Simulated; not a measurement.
Crystal: CrClO.

```
Cr Cl O
1.0
     3.19008    0.00000    0.00000
     0.00000    3.86656    0.00000
     0.00000    0.00000    7.95246
Cr Cl O
2 2 2
Direct
  0.50000 0.50000 0.89396
  0.00000 0.00000 0.10604
  0.50000 0.00000 0.31858
  0.00000 0.50000 0.68142
  0.00000 0.50000 0.05218
  0.50000 0.00000 0.94782
```

The cell is a database's computed one.

```yaml
Program: an electronic-structure code
Task: single point
Functional: PBEsol
Potentials_or_basis: built-in PAW
Cutoff: "420 eV (not typed: the program's choice for these potentials)"
k_mesh: 8 × 7 × 4
Occupations: fermi-dirac, width 0.05 eV
Spin: collinear spin, ferromagnetic start
Starting_moments: "[3.0, 3.0, 0.0, 0.0, 0.0, 0.0] μB"
```

On this cell: pressure -2.6 GPa; largest force 0.247 eV/Å; net moment 6.00 μB per cell; site moments Cr +2.40; Cl +0.01; O +0.00 μB; band gap on the k mesh 0.59 eV, indirect (least direct gap 0.70 eV).

The same run follows on a disturbed copy (atoms moved at random, drawn with an rms of 0.05 Å):

```
CELL_PARAMETERS angstrom
3.19008 0.00000 0.00000
0.00000 3.86656 0.00000
0.00000 0.00000 7.95246
ATOMIC_POSITIONS crystal
Cr 0.50006 0.48558 0.89512
Cr 0.99172 0.00686 0.11153
Cl 0.50559 0.00445 0.32489
Cl 0.02008 0.50303 0.68154
O 0.98433 0.50460 0.05675
O 0.50498 0.00380 0.94517
```

Task: What does the disturbed cell give?

Result: The energy moves by +19.0 meV/atom; pressure -3.6 GPa; largest force 1.052 eV/Å; net moment 6.00 μB per cell; site moments Cr +2.33, +2.41; Cl +0.01; O -0.00 μB; band gap on the k mesh 0.58 eV, indirect (least direct gap 0.71 eV).

Forces in eV/Å, atoms in the order of the input:
```
Cr   0.141  1.042  0.039
Cr   0.224 -0.305 -0.464
Cl  -0.206  0.023 -0.388
Cl  -0.367 -0.118  0.323
O    0.459 -0.155 -0.270
O   -0.250 -0.488  0.760
```

Stress tensor (GPa, compression positive):
```
-3.93 -0.04  1.27
-0.04 -2.83 -1.04
 1.27 -1.04 -4.14
```

Caveats: odd divisions of the mesh miss points on the zone boundary, where band edges often lie, so the gap on the mesh can be too wide; only a ferromagnetic start was run, and an antiferromagnetic order may lie lower in energy; the PAW data sets come from PBE, with cores solved anew for the run's functional, which leaves a small shift of forces and pressure; this functional lacks dispersion, which binds the layers, so the pressure and a relaxed spacing across them are unreliable (some runs).

A k mesh can miss the band edges.

Of two timed runs behind this (PBEsol single point; inputs of 6 atoms), the shorter took 15 s of wall time and the longer 73 s, on 2 threads of AMD EPYC 7R43 (Zen 3). Launch command: `dft run input.yaml --threads 2 --pin off --max-ram 5632MiB --backend cpu --events-out ev --progress --plain --runs-dir out`. The hosts were shared, and the program was a development build.
